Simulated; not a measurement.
Runs of the program on HfO2. The structure is tetragonal, space group P4_2/mnm (No. 136). The conventional cell has a = 4.814 Å, b = 4.814 Å, c = 3.205 Å, α = 90.00°, β = 90.00°, γ = 90.00°. Around Hf (site symmetry mmm) lie 6 O at 2.08 Å. O (site symmetry m2m) has 3 Hf at 2.08 Å as nearest neighbours. Measurements of this composition are mostly on another form, of space group No. 14.

| task | level | cutoff (eV) | basis error allowed | gap on the mesh (eV) | pressure (GPa) | largest force (eV/Å) |
| --- | --- | --- | --- | --- | --- | --- |
| band structure | LDA | 397 | 0.002 eV/atom | 3.82 | (a) | 0.03 |
| band structure | r2SCAN | 398 | 0.002 eV/atom | (b) | 3.6 | 0.04 |
| band structure | PBEsol | 398 | 0.002 eV/atom | 3.92 | 1.9 | 0.02 |
| single point | PBEsol | 430 | 0.001 eV/atom | 3.92 | 1.9 | 0.02 |

Alike in all rows: potentials or basis all-electron LAPW, scalar-relativistic; no spin polarisation; cell as given; k mesh 6 × 6 × 8; smearing fermi-dirac 0.05 eV.

Question: Fill in the values left out.

Answer: (a) -3.6; (b) 4.58.

Caveats: spin-orbit coupling is left out, which moves the levels of the heavy elements.

A k mesh can miss the band edges, and the runs leave out spin-orbit coupling on Hf.

Wall-clock times with 6 atoms in the input: PBEsol single point, 25 s; LDA band structure, 26 s; PBEsol band structure, 26 s; r2SCAN band structure, 28 s. They ran on 4 threads of Intel Xeon 6975P-C (Granite Rapids) or Intel Xeon Platinum 8488C (Sapphire Rapids). The times give a sense of scale, and aren't a controlled comparison. The hosts were shared with other jobs. The program was a development build.
